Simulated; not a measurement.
# CsCl: single points about a listed cell, part 2 of 2

Aim: see how energy, forces, stress and gap of CsCl answer to random distortions, further strains and shifts, distortions that keep the symmetry, other functionals. Nothing is relaxed unless a step says so.

DFT PBE, scalar-relativistic, plane waves, PAW. The steps go on from the part before.

## (6) Another functional, on a distorted cell: r2SCAN

Against the listed cell: strain xx, yy, zz, yz, xz, xy = -0.2, -0.2, -0.2, +0.0, +0.0, +0.0 %.

Input file input.yaml:

```yaml
crystal:
  lattice:
    - [4.11467154, 0.0, 0.0]
    - [0.0, 4.11467154, 0.0]
    - [0.0, 0.0, 4.11467154]
  atoms:
    - { symbol: Cs, position: [0.0, 0.0, 0.0] }
    - { symbol: Cl, position: [0.5, 0.5, 0.5] }
basis:
  ecutwfc: 500
kpoints:
  mp_grid: { grid: [6, 6, 6] }
hamiltonian:
  xc: r2scan
scf:
  occupations: { method: gaussian, width: 0.02 }
output:
  forces: true
  stress: true
  eigenvalues: true
```

Started as:

```console
dft run input.yaml --threads 1 --pin off --max-ram 1331MiB --backend cpu --events-out ev --progress --plain --runs-dir out
```

What it wrote:

```text
Warning: RAYON_NUM_THREADS=1 ignored (pool sized by the plan → 1); use --threads N
Engine: dft, x86_64-unknown-linux-gnu
Pseudopotentials: kind: paw
Pseudopotential: Cs, paw, valence charge 9, recommended cutoff 500 eV (meta_gga), Cs.paw
Pseudopotential: Cl, paw, valence charge 7, recommended cutoff 500 eV (meta_gga), Cl.paw
Functional definition: r2SCAN
  parameter k0 = 0.174
  parameter k1 = 0.065
  parameter a1 = 4.9479
  exchange = r2scan_x(k0 = k0, k1 = k1, a1 = a1)
  correlation = r2scan_c
Crystal: 2 atoms, lattice volume = 69.664 Å³
Basis set: ecut = 500 eV, 1791 PW (Γ), exchange–correlation on 128×128×128 points (64 copies of the dense FFT grid, shifted against one another)
Bands: 12, of which v1, the nominal top of the filled ones, is band 8 counted from 1 (7 counted from 0)
Symmetry: 48 space group operations
Space group: Pm-3m (ITA 221), of the structure as read, at distance tolerance 4.1e-5 Å
k-points: 20 of 216
Non-local potential: Cs, projectors of the file, l = 0: 3, l = 1: 2, l = 2: 2, l = 3: 2
Non-local potential: Cl, projectors of the file, l = 0: 2, l = 1: 2, l = 2: 2
PAW form: soft (Blöchl's): semilocal exchange-correlation on the pseudo side does not see the compensation charge
PAW frozen core: Cs, regenerated for the run's functional (the file was generated under x = pbe(κ = 0.804, μ = 0.2195149727645171), c = pbe(β = 0.06672455060314922))
PAW frozen core: Cl, regenerated for the run's functional (the file was generated under x = pbe(κ = 0.804, μ = 0.2195149727645171), c = pbe(β = 0.06672455060314922))
PAW one-centre angular grid: Cs, 302 points (default); XC on 160 Gauss nodes
PAW one-centre angular grid: Cl, 302 points (default); XC on 160 Gauss nodes
Initial density: superposition of atomic densities (neutral atoms: chi_scale 0, normalization atom), corrected by the library's trained network
Initial wavefunctions: pseudopotential atomic-orbital guess
Functional: x = r2scan, c = r2scan; τ floored in thin density (d = 2e-4 eV/Å³)
SCF iter   1: F=—  HF=-6773.921314 eV  |F-HF|=—  |Δ(HF+E_count)|=         —  Δρ=3.77e-3  dr2=8.59e-3  dr2_τ=1.41e-3  ethr=1.77e-3  ⟨swp⟩=8.2  Hψ=1769  notcnv=0
preconditioner: auto → none  [insulator: Δε(μ)=5.947 eV  Ē_g=12.971 eV  σ=0.020 eV  W_gap=1.00  n_scr=6 (ndim 8)  ℏωp=16.6 eV  f_vac=0.000  D(μ)=0.00/eV (n_scr^D=0)  ε∞_Penn≈2.6]
SCF iter   2: F=—  HF=-6773.937179 eV  |F-HF|=—  |Δ(HF+E_count)|=   1.59e-2  Δρ=1.51e-3  dr2=9.40e-4  dr2_τ=8.03e-5  ethr=5.37e-5  ⟨swp⟩=2.8  Hψ=644  notcnv=0
SCF iter   3: F=—  HF=-6773.937124 eV  |F-HF|=—  |Δ(HF+E_count)|=   5.50e-5  Δρ=3.82e-4  dr2=5.64e-5  dr2_τ=7.68e-6  ethr=5.87e-6  ⟨swp⟩=2.1  Hψ=463  notcnv=0
SCF iter   4: F=—  HF=-6773.937142 eV  |F-HF|=—  |Δ(HF+E_count)|=   1.76e-5  Δρ=1.19e-4  dr2=1.38e-5  dr2_τ=2.09e-6  ethr=3.52e-7  ⟨swp⟩=2.4  Hψ=393  notcnv=0
iter 5 did not close the SCF: its close was put off for the readings that it lacked (scf_convergence_deferred on its scf_iter line)
SCF iter   5: F=-6773.937138 eV  HF=-6773.937138 eV  |F-HF|=1.16e-7  |Δ(HF+E_count)|=   3.47e-6  Δρ=1.01e-5  dr2=5.67e-8  dr2_τ=7.03e-9  ethr=8.59e-8  ⟨swp⟩=2.0  Hψ=365  notcnv=0
SCF iter   6: F=-6773.937139 eV  HF=-6773.937139 eV  |F-HF|=2.43e-9  |Δ(HF+E_count)|=   1.37e-7  Δρ=1.93e-6  dr2=1.71e-9  dr2_τ=2.83e-10  ethr=3.54e-10  ⟨swp⟩=3.5  Hψ=1142  notcnv=0
SCF 1 converged in 6 iterations: F = -6773.937139 eV  dr2 = 1.71e-9
SCF converged after 6 iterations
Free energy (F): -6773.937139 eV
Harris-Foulkes:  -6773.937139 eV  (|F-HF|=2.43e-9)
Internal energy: -6773.937139 eV  (E = F + TS)
E sigma→0 (E₀):  -6773.937139 eV
Fermi energy:    5.642092 eV
--- Per-component energies (eV) ---
  E_band       = -62.085140
  E_kinetic    = 304.387830
  E_local      = -422.866446  (includes V_loc(G=0)·N_el)
  E_nonlocal   = 57.492069
  E_hartree    = 137.233785
  E_xc         = -268.081749
  E_vxc        = -274.308237  (∫ρ·V_xc dr)
  E_paw        = -5759.801428  (= ΣΔE_a)
  E_vpaw       = -15.041554  (= ΣTr[D̂ρ^β])
  E_aug_tail   = 0.000037  (compensation charges beyond the density's cutoff)
  E_vtau       = 13.783934  (kinetic-family band-sum trace: ∫τ·v_τ [+ j·A + Jᵃ·Aᵃ] dr)
  E_ewald      = -822.214708
  E_core_change = -0.086528  (= ΣΔE_core)
  E_smearing   = -0.000000  (= −TS)
  E_closure    = -0.000000  (closes the sum)
  Σ components = -6773.937139   (vs F -6773.937139, Δ=0.00e0)
--- Forces (eV/Å), atoms counted from 1 ---
  atom   1  Cs    -0.00000000     0.00000000     0.00000000
  atom   2  Cl     0.00000000     0.00000000    -0.00000000
  max |Σ_I F_I| component: 7.63e-30 eV/Å
--- Stress (GPa, compression-positive) ---
        0.359324      -0.000000       0.000000
       -0.000000       0.359324       0.000000
        0.000000       0.000000       0.359324
  P = ⅓ Tr σ = 0.3593 GPa (3.593 kbar)
--- Band table (eV; the first three rows and the last of 20) ---
  k-point 0: bands = ["-17.1614", "-10.0340", "-3.2817", "-3.2817", "-3.2817", "2.6940", "2.6940", "2.6940", "8.5902", "8.5902", "8.7994", "13.4655"]
  k-point 1: bands = ["-17.1392", "-10.0453", "-3.4303", "-3.2458", "-3.2458", "2.3561", "2.6366", "2.6366", "8.7792", "9.2119", "9.4745", "13.2272"]
  k-point 2: bands = ["-17.0941", "-10.0710", "-3.6965", "-3.1716", "-3.1716", "1.7852", "2.5170", "2.5170", "9.2764", "10.3989", "11.1982", "12.9829"]
  k-point 19: bands = ["-16.9249", "-9.8665", "-3.8268", "-3.8268", "-3.8268", "1.5831", "1.5831", "1.5831", "11.9191", "11.9191", "11.9191", "13.9517"]
```

Wall time 6.5 s (1 thread of an x86-64 CPU, shared host); peak memory 0.48 GiB.

## (7) A distortion that keeps the symmetry

What differs from the listed cell: strain xx, yy, zz, yz, xz, xy = -0.3, -0.3, -0.3, +0.0, +0.0, +0.0 %.

Input file input.yaml:

```yaml
crystal:
  lattice:
    - [4.10910549, 0.0, 0.0]
    - [0.0, 4.10910549, 0.0]
    - [0.0, 0.0, 4.10910549]
  atoms:
    - { symbol: Cs, position: [0.0, 0.0, 0.0] }
    - { symbol: Cl, position: [0.5, 0.5, 0.5] }
basis:
  ecutwfc: 420
kpoints:
  mp_grid: { grid: [6, 6, 6] }
hamiltonian:
  xc: pbe
scf:
  occupations: { method: gaussian, width: 0.02 }
output:
  forces: true
  stress: true
  eigenvalues: true
```

Started as:

```console
dft run input.yaml --threads 1 --pin off --max-ram 1331MiB --backend cpu --events-out ev --progress --plain --runs-dir out
```

What it wrote:

```text
Warning: RAYON_NUM_THREADS=1 ignored (pool sized by the plan → 1); use --threads N
[... 9 set-up lines as earlier in the session ...]
Crystal: 2 atoms, lattice volume = 69.381 Å³
Basis set: ecut = 420 eV, 1357 PW (Γ), exchange–correlation on 60×60×60 points (8 copies of the dense FFT grid, shifted against one another)
Bands: 12, of which v1, the nominal top of the filled ones, is band 8 counted from 1 (7 counted from 0)
[... 2 set-up lines as earlier in the session ...]
k-points: 20 of 216
[... 8 set-up lines as earlier in the session ...]
SCF iter   1: F=—  HF=-6754.116002 eV  |F-HF|=—  |Δ(HF+E_count)|=         —  Δρ=2.65e-4  dr2=5.12e-5  ethr=1.77e-3  ⟨swp⟩=8.2  Hψ=1689  notcnv=0
preconditioner: auto → none  [insulator: Δε(μ)=5.324 eV  Ē_g=12.173 eV  σ=0.020 eV  W_gap=1.00  n_scr=6 (ndim 8)  ℏωp=16.7 eV  f_vac=0.000  D(μ)=0.00/eV (n_scr^D=0)  ε∞_Penn≈2.9]
SCF iter   2: F=—  HF=-6754.116375 eV  |F-HF|=—  |Δ(HF+E_count)|=   3.73e-4  Δρ=1.68e-4  dr2=2.38e-5  ethr=3.20e-7  ⟨swp⟩=3.1  Hψ=718  notcnv=0
SCF iter   3: F=—  HF=-6754.116453 eV  |F-HF|=—  |Δ(HF+E_count)|=   7.78e-5  Δρ=1.84e-4  dr2=3.92e-5  ethr=1.49e-7  ⟨swp⟩=2.1  Hψ=472  notcnv=0
SCF iter   4: F=—  HF=-6754.116439 eV  |F-HF|=—  |Δ(HF+E_count)|=   1.41e-5  Δρ=4.10e-5  dr2=1.41e-6  ethr=1.49e-7  ⟨swp⟩=2.0  Hψ=360  notcnv=0
SCF iter   5: F=—  HF=-6754.116439 eV  |F-HF|=—  |Δ(HF+E_count)|=   2.97e-7  Δρ=1.15e-5  dr2=1.76e-7  ethr=8.80e-9  ⟨swp⟩=2.0  Hψ=380  notcnv=0
SCF iter   6: F=-6754.116439 eV  HF=-6754.116439 eV  |F-HF|=7.90e-9  |Δ(HF+E_count)|=   1.60e-8  Δρ=3.28e-6  dr2=1.56e-8  ethr=6.25e-10  ⟨swp⟩=5.0  Hψ=1163  notcnv=0
SCF 1 converged in 6 iterations: F = -6754.116439 eV  dr2 = 1.56e-8
SCF converged after 6 iterations
Free energy (F): -6754.116439 eV
Harris-Foulkes:  -6754.116439 eV  (|F-HF|=7.90e-9)
Internal energy: -6754.116439 eV  (E = F + TS)
E sigma→0 (E₀):  -6754.116439 eV
Fermi energy:    5.760678 eV
--- Per-component energies (eV) ---
  E_band       = -52.635180
  E_kinetic    = 304.831563
  E_local      = -422.568595  (includes V_loc(G=0)·N_el)
  E_nonlocal   = 58.572744
  E_hartree    = 137.192161
  E_xc         = -282.797284
  E_vxc        = -250.257260  (∫ρ·V_xc dr)
  E_paw        = -5726.018666  (= ΣΔE_a)
  E_vpaw       = -17.600125  (= ΣTr[D̂ρ^β])
  E_aug_tail   = 0.000089  (compensation charges beyond the density's cutoff)
  E_ewald      = -823.328451
  E_smearing   = -0.000000  (= −TS)
  E_closure    = -0.000000  (closes the sum)
  Σ components = -6754.116439   (vs F -6754.116439, Δ=0.00e0)
--- Forces (eV/Å), atoms counted from 1 ---
  atom   1  Cs    -0.00000000     0.00000000    -0.00000000
  atom   2  Cl     0.00000000     0.00000000    -0.00000000
  max |Σ_I F_I| component: 4.90e-30 eV/Å
--- Stress (GPa, compression-positive) ---
        1.202682       0.000000       0.000000
        0.000000       1.202682       0.000000
        0.000000       0.000000       1.202682
  P = ⅓ Tr σ = 1.2027 GPa (12.027 kbar)
--- Band table (eV; the first three rows and the last of 20) ---
  k-point 0: bands = ["-16.2451", "-9.0890", "-2.7295", "-2.7295", "-2.7295", "3.1010", "3.1010", "3.1010", "8.4202", "8.4951", "8.4951", "13.1661"]
  k-point 1: bands = ["-16.2239", "-9.0998", "-2.8800", "-2.6937", "-2.6937", "2.7495", "3.0430", "3.0430", "8.6790", "9.0082", "9.1914", "12.9320"]
  k-point 2: bands = ["-16.1810", "-9.1247", "-3.1480", "-2.6197", "-2.6197", "2.1691", "2.9219", "2.9219", "9.1632", "10.1330", "10.9182", "12.6933"]
  k-point 19: bands = ["-16.0180", "-8.9197", "-3.2740", "-3.2740", "-3.2740", "1.9861", "1.9861", "1.9861", "11.6515", "11.6515", "11.6515", "13.6061"]
```

Run time: 2.8 s. Hardware: 1 thread of an x86-64 CPU, shared host; peak memory 0.33 GiB.

## (8) Random moves and strain, cell strained

Against the listed cell: strain xx, yy, zz, yz, xz, xy = -3.9, -2.2, -3.5, +0.2, -0.3, +0.4 %; atoms moved by 0.25 Å root mean square, at most 0.25 Å.

Input file input.yaml:

```yaml
crystal:
  lattice:
    - [3.96075995, 0.01570863, -0.01047242]
    - [0.01570863, 4.03101587, 0.00841092]
    - [-0.01047242, 0.00841092, 3.97754056]
  atoms:
    - { symbol: Cs, position: [0.002747999, -0.0585180694, 0.0156439486] }
    - { symbol: Cl, position: [0.497252001, 0.5585180694, 0.4843560514] }
basis:
  ecutwfc: 420
kpoints:
  mp_grid: { grid: [6, 6, 6] }
hamiltonian:
  xc: pbe
scf:
  occupations: { method: gaussian, width: 0.02 }
output:
  forces: true
  stress: true
  eigenvalues: true
  populations: true
```

Started as:

```console
dft run input.yaml --threads 1 --pin off --max-ram 1331MiB --backend cpu --events-out ev --progress --plain --runs-dir out
```

What it wrote:

```text
Warning: RAYON_NUM_THREADS=1 ignored (pool sized by the plan → 1); use --threads N
[... 9 set-up lines as earlier in the session ...]
Crystal: 2 atoms, lattice volume = 63.503 Å³
Basis set: ecut = 420 eV, 1241 PW (Γ), exchange–correlation on 54×54×54 points (8 copies of the dense FFT grid, shifted against one another)
Bands: 12, of which v1, the nominal top of the filled ones, is band 8 counted from 1 (7 counted from 0)
[... 1 set-up line as earlier in the session ...]
Space group: P1 (ITA 1), of the structure as read, at distance tolerance 4.0e-5 Å
k-points: 112 of 216 (time reversal used)
[... 8 set-up lines as earlier in the session ...]
SCF iter   1: F=—  HF=-6753.844255 eV  |F-HF|=—  |Δ(HF+E_count)|=         —  Δρ=5.28e-4  dr2=1.72e-4  ethr=1.77e-3  ⟨swp⟩=6.9  Hψ=9419  notcnv=0
preconditioner: auto → none  [insulator: Δε(μ)=5.276 eV  Ē_g=12.375 eV  σ=0.020 eV  W_gap=1.00  n_scr=6 (ndim 8)  ℏωp=17.4 eV  f_vac=0.000  D(μ)=0.00/eV (n_scr^D=0)  ε∞_Penn≈3.0]
SCF iter   2: F=—  HF=-6753.844541 eV  |F-HF|=—  |Δ(HF+E_count)|=   2.86e-4  Δρ=3.78e-4  dr2=1.27e-4  ethr=1.07e-6  ⟨swp⟩=2.3  Hψ=3559  notcnv=0
SCF iter   3: F=—  HF=-6753.844531 eV  |F-HF|=—  |Δ(HF+E_count)|=   1.05e-5  Δρ=2.00e-4  dr2=2.76e-5  ethr=7.91e-7  ⟨swp⟩=2.1  Hψ=2115  notcnv=0
SCF iter   4: F=—  HF=-6753.844554 eV  |F-HF|=—  |Δ(HF+E_count)|=   2.35e-5  Δρ=4.34e-5  dr2=1.34e-6  ethr=1.73e-7  ⟨swp⟩=2.0  Hψ=2240  notcnv=0
SCF iter   5: F=—  HF=-6753.844556 eV  |F-HF|=—  |Δ(HF+E_count)|=   1.73e-6  Δρ=2.72e-5  dr2=6.34e-7  ethr=8.37e-9  ⟨swp⟩=2.0  Hψ=2131  notcnv=0
SCF iter   6: F=—  HF=-6753.844556 eV  |F-HF|=—  |Δ(HF+E_count)|=   1.80e-7  Δρ=1.09e-5  dr2=1.03e-7  ethr=3.96e-9  ⟨swp⟩=2.1  Hψ=2151  notcnv=0
SCF iter   7: F=-6753.844556 eV  HF=-6753.844556 eV  |F-HF|=6.21e-9  |Δ(HF+E_count)|=   3.25e-8  Δρ=3.42e-6  dr2=1.01e-8  ethr=6.25e-10  ⟨swp⟩=4.0  Hψ=4512  notcnv=0
SCF 1 converged in 7 iterations: F = -6753.844556 eV  dr2 = 1.01e-8
SCF converged after 7 iterations
Free energy (F): -6753.844556 eV
Harris-Foulkes:  -6753.844556 eV  (|F-HF|=6.21e-9)
Internal energy: -6753.844556 eV  (E = F + TS)
E sigma→0 (E₀):  -6753.844556 eV
Fermi energy:    6.556541 eV
--- Per-component energies (eV) ---
  E_band       = -39.474398
  E_kinetic    = 307.288515
  E_local      = -402.323361  (includes V_loc(G=0)·N_el)
  E_nonlocal   = 58.807166
  E_hartree    = 132.998206
  E_xc         = -283.772460
  E_vxc        = -251.595421  (∫ρ·V_xc dr)
  E_paw        = -5726.100202  (= ΣΔE_a)
  E_vpaw       = -17.645805  (= ΣTr[D̂ρ^β])
  E_aug_tail   = 0.000088  (compensation charges beyond the density's cutoff)
  E_ewald      = -840.742509
  E_smearing   = -0.000000  (= −TS)
  E_closure    = 0.000000  (closes the sum)
  Σ components = -6753.844556   (vs F -6753.844556, Δ=0.00e0)
--- Forces (eV/Å), atoms counted from 1 ---
  atom   1  Cs    -0.09009383     0.76263759    -0.31368797
  atom   2  Cl     0.09009828    -0.76266466     0.31369039
  max |Σ_I F_I| component: 2.71e-5 eV/Å
--- Stress (GPa, compression-positive) ---
        6.132952      -0.324148       0.238157
       -0.324148       4.109753      -1.049622
        0.238157      -1.049622       5.849291
  P = ⅓ Tr σ = 5.3640 GPa (53.640 kbar)
--- Band table (eV; the first three rows and the last of 112) ---
  k-point 0: bands = ["-15.2781", "-8.4803", "-1.7320", "-1.7084", "-1.6680", "3.6201", "3.8814", "3.9169", "9.1962", "9.5775", "9.7993", "14.1922"]
  k-point 1: bands = ["-15.2438", "-8.5131", "-1.9065", "-1.6571", "-1.6245", "3.4707", "3.6623", "3.8000", "9.6384", "9.9659", "10.3755", "13.9492"]
  k-point 2: bands = ["-15.1733", "-8.5866", "-2.1660", "-1.5947", "-1.5302", "2.8623", "3.5689", "3.6318", "9.9625", "11.1628", "11.8505", "13.0033"]
  k-point 111: bands = ["-14.9361", "-8.3194", "-2.5043", "-2.4871", "-2.3276", "2.5444", "2.7054", "2.7285", "12.3647", "12.4345", "13.0446", "14.9954"]
--- Löwdin populations: 2 sites ---
  site symbol       q [e]
     0     Cs      8.1875
     1     Cl      7.7154
  spilling = 0.006068 (of n_electrons = 16.000000)
```

It took 20 s on 1 thread of an x86-64 CPU, shared host; peak memory 0.41 GiB.

Per atom:

```
atom  Löwdin electrons
 Cs1              8.19
 Cl2              7.72
```

## (9) Another functional, on a distorted cell: PBEsol

The change: strain xx, yy, zz, yz, xz, xy = +4.8, +4.8, +4.8, +0.0, +0.0, +0.0 %.

Input file input.yaml:

```yaml
crystal:
  lattice:
    - [4.3204917, 0.0, 0.0]
    - [0.0, 4.3204917, 0.0]
    - [0.0, 0.0, 4.3204917]
  atoms:
    - { symbol: Cs, position: [0.0, 0.0, 0.0] }
    - { symbol: Cl, position: [0.5, 0.5, 0.5] }
basis:
  ecutwfc: 420
kpoints:
  mp_grid: { grid: [6, 6, 6] }
hamiltonian:
  xc: pbesol
scf:
  occupations: { method: gaussian, width: 0.02 }
output:
  forces: true
  stress: true
  eigenvalues: true
```

Started as:

```console
dft run input.yaml --threads 1 --pin off --max-ram 1331MiB --backend cpu --events-out ev --progress --plain --runs-dir out
```

What it wrote:

```text
Warning: RAYON_NUM_THREADS=1 ignored (pool sized by the plan → 1); use --threads N
[... 4 set-up lines as earlier in the session ...]
Functional definition: PBEsol
  exchange = pbesol_x
  correlation = pbesol_c
Crystal: 2 atoms, lattice volume = 80.649 Å³
Basis set: ecut = 420 eV, 1575 PW (Γ), exchange–correlation on 60×60×60 points (8 copies of the dense FFT grid, shifted against one another)
Bands: 12, of which v1, the nominal top of the filled ones, is band 8 counted from 1 (7 counted from 0)
[... 1 set-up line as earlier in the session ...]
Space group: Pm-3m (ITA 221), of the structure as read, at distance tolerance 4.3e-5 Å
k-points: 20 of 216
[... 3 set-up lines as earlier in the session ...]
PAW frozen core: Cs, regenerated for the run's functional, and the local potential with it (the file was generated under x = pbe(κ = 0.804, μ = 0.2195149727645171), c = pbe(β = 0.06672455060314922))
PAW frozen core: Cl, regenerated for the run's functional, and the local potential with it (the file was generated under x = pbe(κ = 0.804, μ = 0.2195149727645171), c = pbe(β = 0.06672455060314922))
[... 4 set-up lines as earlier in the session ...]
Functional: x = pbesol(κ = 0.804, μ = 0.12345679012345678), c = pbesol(β = 0.046)
SCF iter   1: F=—  HF=-6650.420416 eV  |F-HF|=—  |Δ(HF+E_count)|=         —  Δρ=2.84e-3  dr2=1.12e-2  ethr=1.77e-3  ⟨swp⟩=8.2  Hψ=1753  notcnv=0
preconditioner: auto → Resta (q_TF=auto, 2.084 Å⁻¹)  ε∞=2.8  [insulator: Δε(μ)=4.428 eV  Ē_g=11.673 eV  σ=0.020 eV  W_gap=1.00  n_scr=18 (ndim 8)  ℏωp=15.5 eV  f_vac=0.000  D(μ)=0.00/eV (n_scr^D=0)  ε∞_Penn≈2.8]
SCF iter   2: F=—  HF=-6650.417917 eV  |F-HF|=—  |Δ(HF+E_count)|=   2.50e-3  Δρ=9.46e-4  dr2=9.61e-4  ethr=7.02e-5  ⟨swp⟩=2.6  Hψ=593  notcnv=0
SCF iter   3: F=—  HF=-6650.418016 eV  |F-HF|=—  |Δ(HF+E_count)|=   9.87e-5  Δρ=3.70e-4  dr2=1.07e-4  ethr=6.01e-6  ⟨swp⟩=2.2  Hψ=394  notcnv=0
SCF iter   4: F=—  HF=-6650.418106 eV  |F-HF|=—  |Δ(HF+E_count)|=   9.04e-5  Δρ=3.97e-5  dr2=9.98e-7  ethr=6.68e-7  ⟨swp⟩=2.2  Hψ=379  notcnv=0
SCF iter   5: F=—  HF=-6650.418114 eV  |F-HF|=—  |Δ(HF+E_count)|=   7.60e-6  Δρ=6.68e-6  dr2=2.80e-8  ethr=6.24e-9  ⟨swp⟩=2.0  Hψ=389  notcnv=0
SCF iter   6: F=-6650.418114 eV  HF=-6650.418114 eV  |F-HF|=2.12e-9  |Δ(HF+E_count)|=   7.35e-8  Δρ=1.21e-6  dr2=8.59e-10  ethr=1.75e-10  ⟨swp⟩=3.2  Hψ=1164  notcnv=0
SCF 1 converged in 6 iterations: F = -6650.418114 eV  dr2 = 8.59e-10
SCF converged after 6 iterations
Free energy (F): -6650.418114 eV
Harris-Foulkes:  -6650.418114 eV  (|F-HF|=2.12e-9)
Internal energy: -6650.418114 eV  (E = F + TS)
E sigma→0 (E₀):  -6650.418114 eV
Fermi energy:    4.081604 eV
--- Per-component energies (eV) ---
  E_band       = -73.899913
  E_kinetic    = 302.391730
  E_local      = -482.147964  (includes V_loc(G=0)·N_el)
  E_nonlocal   = 59.940315
  E_hartree    = 156.295407
  E_xc         = -278.820581
  E_vxc        = -247.680167  (∫ρ·V_xc dr)
  E_paw        = -5625.253771  (= ΣΔE_a)
  E_vpaw       = -18.994520  (= ΣTr[D̂ρ^β])
  E_aug_tail   = 0.000092  (compensation charges beyond the density's cutoff)
  E_ewald      = -783.045934
  E_core_change = 0.222592  (= ΣΔE_core)
  E_smearing   = -0.000000  (= −TS)
  E_closure    = -0.000000  (closes the sum)
  Σ components = -6650.418114   (vs F -6650.418114, Δ=0.00e0)
--- Forces (eV/Å), atoms counted from 1 ---
  atom   1  Cs    -0.00000000     0.00000000    -0.00000000
  atom   2  Cl    -0.00000000     0.00000000     0.00000000
  max |Σ_I F_I| component: 7.23e-31 eV/Å
--- Stress (GPa, compression-positive) ---
       -2.065023       0.000000       0.000000
        0.000000      -2.065023       0.000000
        0.000000       0.000000      -2.065023
  P = ⅓ Tr σ = -2.0650 GPa (-20.650 kbar)
--- Band table (eV; the first three rows and the last of 20) ---
  k-point 0: bands = ["-17.7659", "-10.1556", "-4.3125", "-4.3125", "-4.3125", "1.8290", "1.8290", "1.8290", "6.3341", "7.2018", "7.2018", "11.3064"]
  k-point 1: bands = ["-17.7546", "-10.1574", "-4.4237", "-4.2915", "-4.2915", "1.5499", "1.7966", "1.7966", "6.8843", "7.3616", "7.7162", "11.0754"]
  k-point 2: bands = ["-17.7319", "-10.1622", "-4.6294", "-4.2488", "-4.2488", "1.0886", "1.7293", "1.7293", "7.7740", "8.0118", "8.9405", "10.7860"]
  k-point 19: bands = ["-17.6411", "-10.0320", "-4.6989", "-4.6989", "-4.6989", "1.0133", "1.0133", "1.0133", "9.6639", "9.6639", "9.6639", "11.3616"]
```

It took 3.1 s on 1 thread of an x86-64 CPU, shared host; peak memory 0.34 GiB.

## (10) Summary of results

What follows sums up all 2 parts.

```
step                                             case  energy (meV/atom)  pressure (GPa)  largest force (eV/Å)  gap on the mesh (eV)
   2           random moves and strain, cell strained               +0.0             1.2                  0.65                  4.89
   3                   a distortion of lower symmetry              -39.3            -0.4                  0.12                  4.56
   4  another functional, on a distorted cell: r2SCAN                n/a            -0.8                  0.00                  5.77
   5  another functional, on a distorted cell: r2SCAN                n/a             0.2                  0.00                  5.90
   6  another functional, on a distorted cell: r2SCAN                n/a             0.4                  0.00                  5.90
   7             a distortion that keeps the symmetry              -59.0             1.2                  0.00                  5.32
   8           random moves and strain, cell strained              +77.0             5.4                  0.83                  5.28
   9  another functional, on a distorted cell: PBEsol                n/a            -2.1                  0.00                  4.51
```

Energies are counted from step 2, with the smearing taken to zero. Other atoms or functionals have another zero of energy (n/a). 

Among the distorted cells of the listed formula and level the largest force, 0.83 eV/Å, comes in step 8, shared by 2 atoms. Among the distorted cells of the listed formula and level the gap runs from 4.56 eV to 5.32 eV.

The gaps are Kohn-Sham values of a semilocal functional, not quasiparticle or optical gaps. Such gaps usually fall short of the measured ones.
